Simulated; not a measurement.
MgSe: the effect of functional

MgSe:

```
Se Mg
1.0
     4.30426    0.00000    0.00000
    -2.15213    3.72760    0.00000
     0.00000    0.00000    6.95041
Se Mg
2 2
Direct
  0.33333 0.66667 0.37669
  0.66667 0.33333 0.87669
  0.33333 0.66667 0.99831
  0.66667 0.33333 0.49831
```

The cell comes from a database or a generator and needn't be the stable form of this composition.

The cell isn't the ideal one: volume scaled by 1.06.

Alike in all runs:

| Item | Value |
| --- | --- |
| Program | unnamed code |
| Task | single point |
| Potentials or basis | all-electron LAPW, scalar-relativistic |
| Basis error allowed | 0.002 eV/atom |
| k mesh | 7 × 7 × 4 |
| Occupations | fermi-dirac, width 0.05 eV |
| Spin | no spin polarisation |

**Question.** One run gave: gap on the mesh 2.15 eV; pressure -4.0 GPa. Which functional did it use?
A. PBEsol
B. LDA
C. r2SCAN

**Answer.** B.

| functional | cutoff | gap on the mesh (eV) | pressure (GPa) |
| --- | --- | --- | --- |
| LDA | 194 eV (chosen from the basis error) | 2.15 | -4.0 |
| PBEsol | 193 eV (chosen from the basis error) | 2.28 | -2.7 |
| r2SCAN | 193 eV (chosen from the basis error) | 3.09 | -2.6 |

Wall times with 4 atoms in the input: LDA single point, 13 s; PBEsol single point, 14 s; r2SCAN single point, 16 s. They ran on 2 threads of Arm Neoverse V2. This isn't a like-for-like benchmark. The hosts were shared, and the program was a development build.
